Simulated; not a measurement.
**Si (Silicon): a single-point run**

Wanted: field gradients for Si (Silicon).

Program: an electronic-structure code. Level of theory: DFT, PBE, plane-wave PAW, default files, scalar-relativistic. These are calculated values, not measurements.

## (1) The structure to begin with

Symmetry: Fd-3m, No. 227, cubic system. Conventional cell: a = 5.431 Å, b = 5.431 Å, c = 5.431 Å, α = 90.00°, β = 90.00°, γ = 90.00°. Si (site symmetry -43m) has 4 Si at 2.35 Å as nearest neighbours.

Structure file:

```
Si
1.0
     0.00000    2.71535    2.71535
     2.71535    0.00000    2.71535
     2.71535    2.71535    0.00000
Si
2
Direct
  0.00000 0.00000 0.00000
  0.25000 0.25000 0.25000
```

## (2) The calculation

Contents of input.yaml:

```yaml
crystal:
  lattice:
    - [0.0, 2.71535, 2.71535]
    - [2.71535, 0.0, 2.71535]
    - [2.71535, 2.71535, 0.0]
  atoms:
    - { symbol: Si, position: [0.0, 0.0, 0.0] }
    - { symbol: Si, position: [0.25, 0.25, 0.25] }
kpoints:
  mp_grid: { grid: [1, 1, 1] }
scf:
  occupations: { method: fermi_dirac, width: 0.02 }
  max_iter: 80
hamiltonian:
  xc: pbe
  pseudopotentials: { kind: paw }
output:
  forces: true
  stress: true
  populations: true
  efg: { contact_densities: true }
```

Run with:

```sh
$ dft run input.yaml --threads 1 --pin off --max-ram 3072MiB --backend cpu --events-out ev --progress --plain --runs-dir out
```

Log:

```text
Warning: RAYON_NUM_THREADS=1 ignored (pool sized by the plan → 1); use --threads N
Engine: dft, x86_64-unknown-linux-gnu
Pseudopotentials: kind: paw
Pseudopotential: Si, paw, valence charge 4, recommended cutoff 420 eV (normal), Si.paw
Functional definition: PBE
  parameter kappa = 0.804
  parameter beta = 0.06672455060314922
  exchange = pbe_x(kappa = kappa, mu = beta*pi^2/3)
  correlation = pbe_c(beta = beta)
Crystal: 2 atoms, lattice volume = 40.041 Å³
Basis set: ecut = 420 eV, 749 PW (Γ), exchange–correlation on 54×54×54 points (8 copies of the dense FFT grid, shifted against one another)
Bands: 8, of which v1, the nominal top of the filled ones, is band 4 counted from 1 (3 counted from 0)
Symmetry: 48 space group operations
Space group: Fd-3m (ITA 227), of the structure as read, at distance tolerance 3.4e-5 Å
k-points: 1
Non-local potential: Si, projectors of the file, l = 0: 2, l = 1: 2, l = 2: 2
PAW form: soft (Blöchl's): semilocal exchange-correlation on the pseudo side does not see the compensation charge
PAW one-centre angular grid: Si, 110 points (default); XC on 64 Gauss nodes
Initial density: superposition of atomic densities (neutral atoms: chi_scale 0, normalization atom), corrected by the library's trained network
Initial wavefunctions: pseudopotential atomic-orbital guess
Functional: x = pbe(κ = 0.804, μ = 0.2195149727645171), c = pbe(β = 0.06672455060314922)
SCF iter   1: F=—  HF=-1255.025900 eV  |F-HF|=—  |Δ(HF+E_count)|=         —  Δρ=6.58e-2  dr2=1.62e0  ethr=1.77e-3  ⟨swp⟩=6.0  Hψ=69  notcnv=0
preconditioner: auto → none  [insulator: Δε(μ)=2.561 eV  Ē_g=5.752 eV  σ=0.020 eV  W_gap=1.00  n_scr=8 (ndim 8)  ℏωp=16.6 eV  f_vac=0.000  D(μ)=0.00/eV (n_scr^D=0)  ε∞_Penn≈9.3]
SCF iter   2: F=—  HF=-1254.634245 eV  |F-HF|=—  |Δ(HF+E_count)|=   3.92e-1  Δρ=2.88e-2  dr2=2.80e-1  ethr=1.77e-3  ⟨swp⟩=2.0  Hψ=23  notcnv=0
SCF iter   3: F=—  HF=-1254.590163 eV  |F-HF|=—  |Δ(HF+E_count)|=   4.41e-2  Δρ=2.11e-3  dr2=1.08e-3  ethr=1.77e-3  ⟨swp⟩=2.0  Hψ=16  notcnv=0
SCF iter   4: F=—  HF=-1254.591539 eV  |F-HF|=—  |Δ(HF+E_count)|=   1.38e-3  Δρ=1.32e-4  dr2=3.45e-6  ethr=1.35e-5  ⟨swp⟩=2.0  Hψ=16  notcnv=0
SCF iter   5: F=—  HF=-1254.591573 eV  |F-HF|=—  |Δ(HF+E_count)|=   3.46e-5  Δρ=1.52e-5  dr2=6.53e-8  ethr=4.31e-8  ⟨swp⟩=2.0  Hψ=12  notcnv=0
SCF iter   6: F=-1254.591573 eV  HF=-1254.591573 eV  |F-HF|=1.55e-10  |Δ(HF+E_count)|=   1.79e-7  Δρ=6.44e-7  dr2=7.17e-11  ethr=8.16e-10  ⟨swp⟩=2.0  Hψ=28  notcnv=0
SCF 1 converged in 6 iterations: F = -1254.591573 eV  dr2 = 7.17e-11
SCF converged after 6 iterations
Free energy (F): -1254.591573 eV
Harris-Foulkes:  -1254.591573 eV  (|F-HF|=1.55e-10)
Internal energy: -1254.591573 eV  (E = F + TS)
E sigma→0 (E₀):  -1254.591573 eV
Fermi energy:    8.369746 eV
--- Per-component energies (eV) ---
  E_band       = 33.526658
  E_kinetic    = 108.630258
  E_local      = -65.778019  (includes V_loc(G=0)·N_el)
  E_nonlocal   = 48.042179
  E_hartree    = 22.962861
  E_xc         = -111.493644
  E_vxc        = -95.420247  (∫ρ·V_xc dr)
  E_paw        = -1028.423400  (= ΣΔE_a)
  E_vpaw       = -7.873255  (= ΣTr[D̂ρ^β])
  E_aug_tail   = 0.000005  (compensation charges beyond the density's cutoff)
  E_ewald      = -228.531812
  E_smearing   = -0.000000  (= −TS)
  E_closure    = 0.000000  (closes the sum)
  Σ components = -1254.591573   (vs F -1254.591573, Δ=0.00e0)
--- Forces (eV/Å), atoms counted from 1 ---
  atom   1  Si     0.00000000    -0.00000000     0.00000000
  atom   2  Si     0.00000000    -0.00000000     0.00000000
  max |Σ_I F_I| component: 9.51e-24 eV/Å
--- Stress (GPa, compression-positive) ---
       43.188742       0.000000       0.000000
       -0.000000      43.188742      -0.000000
        0.000000      -0.000000      43.188742
  P = ⅓ Tr σ = 43.1887 GPa (431.887 kbar)
--- PAW observables at the nuclei: V_zz in 10²¹ V/m², potentials from the cell's mean, atoms counted from 1 ---
  atom   1  Si V_zz =    +0.000000   η = 0.0000   by run symmetry: forbidden
            electrostatic potential = -1359.741124 V   contact ρ = 12785.541468 e/Å³
  atom   2  Si V_zz =    +0.000000   η = 0.0000   by run symmetry: forbidden
            electrostatic potential = -1359.741124 V   contact ρ = 12785.541468 e/Å³
--- Band table (eV) ---
  k-point 0: bands = ["-4.9253", "7.2295", "7.2295", "7.2295", "9.5100", "9.5100", "9.5100", "10.6825"]
--- Löwdin populations: 2 sites ---
  site symbol       q [e]
     0     Si      3.8663
     1     Si      3.8663
  spilling = 0.033434 (of n_electrons = 8.000000)
```

Run time: 0.49 s. Hardware: 1 thread of Intel Xeon 6975P-C (Granite Rapids), shared host; peak memory 0.32 GiB.

## (3) Checking the result

This run ends as converged. It gives a pressure of 43 GPa, which is large; a structure far from rest gives such values too, whatever the setting.

The suspect setting: kpoints.mp_grid.grid is [1, 1, 1]. Band dispersion is ignored when only one k-point is used.

To check: set kpoints.mp_grid.grid to [14, 14, 14].

## (4) A check with that setting changed

Besides the cure, the input differs in scf.max_iter.

input.yaml, as its differences from that of step 2:

```diff
@@ -9,6 +9,5 @@
 kpoints:
-  mp_grid: { grid: [1, 1, 1] }
+  mp_grid: { grid: [14, 14, 14] }
 scf:
   occupations: { method: fermi_dirac, width: 0.02 }
-  max_iter: 80
 hamiltonian:
```

Run with:

```sh
$ dft run input.yaml --threads 1 --pin off --max-ram 3072MiB --backend cpu --events-out ev --progress --plain --runs-dir out
```

Excerpt of the output:

```text
[...]
Basis set: ecut = 420 eV, 749 PW (Γ), exchange–correlation on 54×54×54 points (8 copies of the dense FFT grid, shifted against one another)
[...]
k-points: 104 of 2744
[...]
SCF iter   1: F=—  HF=-1271.614451 eV  |F-HF|=—  |Δ(HF+E_count)|=         —  Δρ=1.17e-3  dr2=3.01e-4  ethr=1.77e-3  ⟨swp⟩=6.3  Hψ=7586  notcnv=0
preconditioner: auto → none  [insulator: Δε(μ)=0.572 eV  Ē_g=9.474 eV  σ=0.020 eV  W_gap=1.00  n_scr=8 (ndim 8)  ℏωp=16.6 eV  f_vac=0.000  D(μ)=0.00/eV (n_scr^D=0)  ε∞_Penn≈4.1]
SCF iter   2: F=—  HF=-1271.614821 eV  |F-HF|=—  |Δ(HF+E_count)|=   3.70e-4  Δρ=4.89e-4  dr2=4.91e-5  ethr=3.76e-6  ⟨swp⟩=2.2  Hψ=2195  notcnv=0
[...]
SCF iter   5: F=-1271.614871 eV  HF=-1271.614871 eV  |F-HF|=7.48e-10  |Δ(HF+E_count)|=   2.63e-8  Δρ=2.43e-6  dr2=1.08e-9  ethr=1.60e-9  ⟨swp⟩=2.0  Hψ=1249  notcnv=0
SCF iter   6: F=-1271.614871 eV  HF=-1271.614871 eV  |F-HF|=4.32e-12  |Δ(HF+E_count)|=  9.43e-10  Δρ=3.11e-7  dr2=2.47e-11  ethr=1.36e-11  ⟨swp⟩=1.1  Hψ=2543  notcnv=0
[...]
SCF converged after 6 iterations
Free energy (F): -1271.614871 eV
[...]
E sigma→0 (E₀):  -1271.614871 eV
Fermi energy:    6.508776 eV
[...]
  P = ⅓ Tr σ = 2.0240 GPa (20.240 kbar)
[...]
```

Run time: 1.6 s. Hardware: 1 thread of Intel Xeon 6975P-C (Granite Rapids), shared host; peak memory 0.4 GiB.

Like atoms gathered into sites:

| site | atoms | first shell | V_zz (10²¹ V/m²) | η | C_Q (MHz) |
| --- | --- | --- | --- | --- | --- |
| Si | 1, 2 | 4 Si at 2.35 Å | 0.00 | – | – |

Conventions: |V_zz| ≥ |V_yy| ≥ |V_xx|, η = (V_xx − V_yy)/V_zz, C_Q = eQV_zz/h. Q values from Pyykkö, Mol. Phys. 116, 1328 (2018). A dash under C_Q marks elements without a common quadrupolar isotope.

```
       run     ending  energy change  pressure (GPa)  gap (eV)  force (eV/Å)  cycles    time
 first try  converged  +8.51 eV/atom            43.2      2.28          0.00       6  0.49 s
second try  converged              0             2.0      0.57          0.00       6   1.6 s
```

## (5) Summary of results

```
                           quantity                    value
                          first try  converged, 6 SCF cycles
                 fault in the input              one k-point
                         second try  converged, 6 SCF cycles
energy (zero set by the potentials)            -1271.6149 eV
                           pressure                 2.02 GPa
                    gap on the mesh                  0.57 eV
                      largest force               0.000 eV/Å
               largest V_zz in size   0.00 × 10²¹ V/m² at Si
```

Both runs converge, but the first lies +8.51 eV/atom from the second; on mending, the pressure goes from 43.2 to 2.0 GPa, the gap on the mesh goes from 2.28 to 0.57 eV. The second, on usual settings, is the one to trust of the two, though its own convergence isn't tested here.

These are semilocal Kohn-Sham gaps, which aren't the measured quantity. Such gaps usually fall short of the measured ones.
